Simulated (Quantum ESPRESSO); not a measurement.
The system is MnAu.

```xyz
2
Lattice="3.1887 0.0000 0.0000 0.0000 3.1887 0.0000 0.0000 0.0000 3.3099" Properties=species:S:1:pos:R:3 pbc="T T T"
Au    0.0000    0.0000    0.0000
Mn    1.5944    1.5944    1.6549
```

The cell comes from a database or a generator and needn't be the stable form of this composition.

- Program: Quantum ESPRESSO 7.5
- Task: single point
- Functional: PBEsol
- Potentials or basis: GBRV 1.5 PBEsol
- Cutoff: 612 eV
- Density cutoff: 4898 eV
- k mesh: 8 × 8 × 8
- Occupations: fermi-dirac, width 0.05 eV
- Spin: collinear spin, ferromagnetic start
- Starting moments: [0.0, 4.0] μB

On this cell: pressure -7.9 GPa; largest force under 0.003 eV/Å; net moment 4.14 μB per cell; site moments Au +0.08; Mn +3.96 μB; band gap on the k mesh none (metal or under the smearing width).

The same run follows on a disturbed copy (atoms moved at random, drawn with an rms of 0.05 Å):

```
Au Mn
1.0
     3.18872    0.00000    0.00000
     0.00000    3.18872    0.00000
     0.00000    0.00000    3.30986
Au Mn
1 1
Cartesian
  -0.0587 -0.0205 0.0332
  1.5909 1.5994 1.6663
```

Q: What does the disturbed cell give?

A: The energy (extrapolated to zero smearing) moves by +3.5 meV/atom; pressure -7.7 GPa; largest force 0.218 eV/Å; net moment 4.14 μB per cell; site moments Au +0.09; Mn +3.94 μB; band gap on the k mesh none (metal or under the smearing width).

Forces on the atoms (eV/Å):
```
Au   0.184  0.086 -0.080
Mn  -0.184 -0.086  0.080
```

Stress tensor (GPa, compression positive):
```
-7.63  0.10 -0.09
 0.10 -7.55 -0.04
-0.09 -0.04 -8.02
```

Of two timed runs behind this (PBEsol single point; inputs of 2 atoms), the shorter needed 41 s of wall time and the longer 1.7 min, on 2 MPI ranks of Arm Neoverse V2. Launch command of the longer: `OMP_NUM_THREADS=1 mpirun -n 2 pw.x -nk 2 -in pw.in > pw.out`. The hosts were shared with other jobs, which can slow a run.
